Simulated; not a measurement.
**Al3Cu2: a faulty run and its cure**

The input below was meant for crystalline Al3Cu2, with PBEsol, plane waves and PAW.

```yaml
crystal:
  lattice:
    - [4.0919516368, 0.0, 0.0]
    - [-2.0459758184, 3.5437340685, 0.0]
    - [0.0, 0.0, 4.9927787]
  atoms:
    - { symbol: Al, position: [0.0, 0.0, 0.0] }
    - { symbol: Al, position: [0.3333333333, 0.6666666667, 0.34992535] }
    - { symbol: Al, position: [0.6666666667, 0.3333333333, 0.65007465] }
    - { symbol: Cu, position: [0.3333333333, 0.6666666667, 0.83951213] }
    - { symbol: Cu, position: [0.6666666667, 0.3333333333, 0.16048787] }
basis:
  ecutwfc: 420
kpoints:
  mp_grid: { grid: [1, 1, 1] }
hamiltonian:
  xc: pbesol
scf:
  occupations: { method: gaussian, width: 0.1 }
output:
  forces: true
  stress: true
  eigenvalues: true
```

Command:

```bash
dft run input.yaml --threads 1 --pin off --max-ram 2560MiB --backend cpu --events-out ev --progress --plain --runs-dir out
```

From the log (HF is the Harris–Foulkes energy, dr2 the density residual in eV):

```text
Pseudopotential: Al, paw, valence charge 3, recommended cutoff 420 eV (normal)
Pseudopotential: Cu, paw, valence charge 19, recommended cutoff 420 eV (normal)
Crystal: 5 atoms, lattice volume = 72.399 Å³
Basis set: ecut = 420 eV, 1397 PW (Γ), exchange–correlation on 60×60×72 points (8 copies of the dense FFT grid, shifted against one another)
Bands: 29, of which v1, the nominal top of the filled ones, is band 24 counted from 1 (23 counted from 0)
Symmetry: 12 space group operations
Space group: P-3m1 (ITA 164), of the structure as read, at distance tolerance 4.2e-5 Å
k-points: 1
PAW frozen core: Al, regenerated for the run's functional, and the local potential with it (the file was generated under x = pbe(κ = 0.804, μ = 0.2195), c = pbe(β = 0.0667))
PAW frozen core: Cu, regenerated for the run's functional, and the local potential with it (the file was generated under x = pbe(κ = 0.804, μ = 0.2195), c = pbe(β = 0.0667))
Initial density: superposition of atomic densities, corrected by the library's trained network
SCF iter   1: HF=-14741.596950 eV  Δρ=2.83e-2  dr2=6.76e-1
SCF iter   2: HF=-14741.482371 eV  Δρ=1.60e-2  dr2=2.34e-1
SCF iter   3: HF=-14741.446405 eV  Δρ=1.41e-2  dr2=8.87e-2
SCF iter   4: HF=-14741.420451 eV  Δρ=2.31e-3  dr2=5.66e-3
   ...
SCF iter   7: HF=-14741.419362 eV  Δρ=2.76e-5  dr2=1.11e-6
SCF iter   8: HF=-14741.419362 eV  Δρ=2.15e-5  dr2=4.02e-7
SCF iter   9: F=-14741.419362 eV  HF=-14741.419362 eV  Δρ=3.36e-6  dr2=7.64e-9
SCF 1 converged in 9 iterations: F = -14741.419362 eV  dr2 = 7.64e-9
SCF converged after 9 iterations
Free energy (F): -14741.419362 eV
E sigma→0 (E₀):  -14741.374422 eV
Entropy (-TS):   -0.089881 eV (-17.976 meV/atom)
Fermi energy:    12.496961 eV
--- Forces (eV/Å), atoms counted from 1 ---
  atom   1  Al     0.00000000     0.00000000     0.00000000
  atom   2  Al     0.00000000     0.00000000     0.87909449
  atom   3  Al    -0.00000000     0.00000000    -0.87909449
  atom   4  Cu    -0.00000000     0.00000000    -0.31628267
  atom   5  Cu     0.00000000    -0.00000000     0.31628267
--- Stress (GPa, compression-positive) ---
       13.749823       0.000000       0.000000
        0.000000      13.749823      -0.000000
        0.000000      -0.000000      -3.071722
  P = ⅓ Tr σ = 8.1426 GPa (81.426 kbar)
```

Task: The run converged, but its numbers aren't those of the intended crystal and state. Why?

Result: The fault is one k-point for a metal. One point can't sample a Fermi surface. The cure is a converged mesh.

Mended input, as a difference:

```diff
 kpoints:
-  mp_grid: { grid: [1, 1, 1] }
+  mp_grid: { grid: [12, 12, 8] }
```

The mended run converges, with a largest force of 0.062 eV/Å, no gap. The faulty run's energy lay 2.13 eV per atom higher.

The mended run took 44 s on 1 thread of AMD EPYC (Zen 3), on a shared host, peak memory 0.49 GiB.